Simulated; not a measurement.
# SnSeS: the effect of functional

SnSeS:

```
Sn Se S
1.0
     3.80968    0.00000    0.00000
    -1.90484    3.29928    0.00000
     0.00000    0.00000    6.44777
Sn Se S
1 1 1
Direct
  0.33333 0.66667 0.00765
  0.00000 0.00000 0.75771
  0.66667 0.33333 0.23464
```

The cell comes from a database or a generator and needn't be the stable form of this composition.

The cell isn't the ideal one: volume scaled by 1.04.

Alike in all runs:

```yaml
Program: an electronic-structure code
Task: single point
Potentials_or_basis: all-electron LAPW, scalar-relativistic
Cutoff: 228 eV (chosen from the basis error)
Basis_error_allowed: 0.002 eV/atom
k_mesh: 8 × 8 × 4
Occupations: fermi-dirac, width 0.05 eV
Spin: no spin polarisation
```

```csv
functional,gap on the mesh (eV),pressure (GPa),largest force (eV/Å)
LDA,0.78,-4.5,0.43
r2SCAN,?,?,?
PBEsol,0.86,-3.0,0.31
```

Q: What does the run with functional r2SCAN give?

A: gap on the mesh 1.21 eV; pressure -2.6 GPa; largest force 0.38 eV/Å.

Caveats: spin-orbit coupling is left out, which moves the levels of the heavy elements; this functional lacks dispersion, which binds the layers, so the pressure and a relaxed spacing across them are unreliable (some runs).

A k mesh can miss the band edges.

Wall times with 3 atoms in the input: LDA single point, 17 s; PBEsol single point, 17 s; r2SCAN single point, 20 s. They ran on 2 threads of Arm Neoverse V2. Launch command: `dft run input.yaml --threads 2 --pin off --max-ram 6144MiB --backend cpu --events-out ev --progress --plain --runs-dir out`. This isn't a like-for-like benchmark. The hosts were shared with other jobs. The program was a development build.
